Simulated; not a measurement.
# NiO2: how the settings move a single-point run

Question: which choices in the input matter for NiO2?

Computed with an electronic-structure code (reference: DFT, r2SCAN, PAW with the program's default frozen-core files, scalar-relativistic, unless a step's input says otherwise).

### Step 1. Starting point

Symmetry: C2/m, No. 12, monoclinic system. The conventional cell has a = 4.636 Å, b = 2.676 Å, c = 4.567 Å, α = 90.00°, β = 109.55°, γ = 90.00°. Ni (site symmetry 2/m) is surrounded by 6 O at 1.83 to 1.86 Å. O (site symmetry m) is surrounded by 3 Ni at 1.83 to 1.86 Å.

Cell or atoms stand a little off a more symmetric structure (R-3m at a tolerance of 0.3 Å), so results at this geometry aren't those of that ideal crystal.

As a file:

```cif
data_structure
_symmetry_space_group_name_H-M 'C2/m'
_symmetry_Int_Tables_number 12
_cell_length_a 4.6364
_cell_length_b 2.6761
_cell_length_c 4.5668
_cell_angle_alpha 90.000
_cell_angle_beta 109.554
_cell_angle_gamma 90.000
_cell_volume 53.39
loop_
_atom_site_label
_atom_site_type_symbol
_atom_site_symmetry_multiplicity
_atom_site_Wyckoff_symbol
_atom_site_fract_x
_atom_site_fract_y
_atom_site_fract_z
_atom_site_occupancy
Ni1 Ni 2 a 0.00000 0.00000 0.00000 1
O1 O 4 i 0.73800 0.00000 0.23100 1
```

### Step 2. The reference run

The input, input.yaml:

```yaml
crystal:
  lattice:
    - [2.3181760131, -1.338060286, 0.0]
    - [2.3181760131, 1.338060286, 0.0]
    - [-1.5285129239, 0.0, 4.3034233959]
  atoms:
    - { symbol: Ni, position: [0.0, 0.0, 0.0], spin: 1.5 }
    - { symbol: O, position: [0.738, 0.738, 0.231] }
    - { symbol: O, position: [0.262, 0.262, 0.769] }
magnetization:
  spin_polarized: true
kpoints:
  mp_grid: { grid: [12, 12, 7] }
scf:
  occupations: { method: fermi_dirac, width: 0.05 }
  lower_state_search: "off"
hamiltonian:
  xc: r2scan
  pseudopotentials: { kind: paw }
output:
  forces: true
  stress: true
  eigenvalues: true
  populations: true
```

Launch:

```sh
$ dft run input.yaml --threads 2 --pin off --max-ram 6144MiB --backend cpu --events-out ev --progress --plain --runs-dir out
```

### Step 3. Changing settings: preconditioner resta

input.yaml: that of step 2 with these lines changed.

```diff
@@ -16,2 +16,3 @@
   lower_state_search: "off"
+  mixing: { preconditioner: resta }
 hamiltonian:
```

What does the calculation give? Wanted: for each run, ending; energy change; pressure; gap; force.

**Answer**, as computed:

```csv
run,ending,energy change,pressure (GPa),gap (eV),force (eV/Å),cycles,time
reference,converged,0,13.4,1.37,0.58,20,47 s
1: preconditioner resta,converged,0.0 meV/atom,13.4,1.37,0.58,20,45 s
```

Residual by cycle in the longest SCF loop of each run; runs are numbered as in the table. The quantity is the density residual dr2, in eV.

```csv
cycle,reference,run 1
1,30.3,30.3
3,0.346,0.608
4,0.0531,0.988
6,8.2e-4,0.0884
8,0.0398,5.7e-4
10,1.2e-4,4.9e-4
11,2.2e-4,1.2e-5
13,4.9e-7,3.7e-6
15,6.5e-8,1.2e-6
17,6.2e-9,3.2e-7
18,2.2e-9,4.8e-8
20,8.9e-12,2.9e-9
```

What this shows: Energy and cycle count are those of the reference, so the change (mixing) left the result and the number of cycles as they were. The structure is not at rest: the sound run finds 13 GPa, so these are no properties of the relaxed crystal. 

Run times: of two timed runs behind this (inputs of 3 atoms), the shorter needed 45 s of wall time and the longer 47 s, on 2 threads of Arm Neoverse V1. The hosts were shared with other jobs. The program was a development build.
